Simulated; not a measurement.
## VRu under pressure: fit and missing row

VRu, Pm-3m, a = 2.971 Å. The structure is a COD entry; whether it is the stable form wasn't checked. The program: PBEsol, PAW, 420 eV, Γ-centred 14×14×14 mesh on 2 atoms, Gaussian smearing 0.10 eV; no spin polarisation. Cell and atoms are relaxed at each pressure, and no other structure is tried, so the rows at high pressure may lie past a change of phase.

| V (Å³/atom) | P (GPa) |
| --- | --- |
| 11.222 | 60.00 |
| 11.985 | 30.00 |
| 12.481 | 15.00 |
| 12.755 | 7.94 |
| ? | 2.94 |
| 13.106 | 0.01 |
| 13.257 | -3.07 |

Question: Take V0 = 13.106 Å³/atom, count pressures from its P0 = 0.01 GPa, fit the third-order Birch–Murnaghan form to the other rows, and predict the missing volume.

Answer: With the Eulerian strain f = ½[(V0/V)^(2/3) − 1] and y = (P − P0)/[3f(1 + 2f)^(5/2)], the form is the line y = B0 + 1.5 B0 (B0′ − 4) f. Rows (f, y): 0.05450, 283.3; 0.03071, 280.5; 0.01656, 278.1; 0.00913, 276.7; -0.00380, 275.4. Means f = 0.02142, y = 278.80; Σ(Δf)² = 0.001991, ΣΔfΔy = 0.2796; the slope is their ratio. y = 275.8 + 140.4 f GPa, so B0 = 275.8 GPa and B0′ = 4 + 2 × (140.4)/(3 × 275.8) = 4.34. P = 2.94 GPa is met at f = 0.00347 (y = 276.29), so V = V0 (1 + 2f)^(−3/2) = 12.971 Å³/atom. The run gave 12.970 Å³/atom, so the fit is 0.001 Å³/atom too high, within twice the rms miss on the fitted rows (0.0006 Å³/atom).

Cost: 7 of the runs behind this (inputs of 2 atoms) needed 16 to 57 s of wall time each (median 20 s), on one thread (processor not recorded). For example: PBEsol cell relaxation, 50 s. The program was a development build.
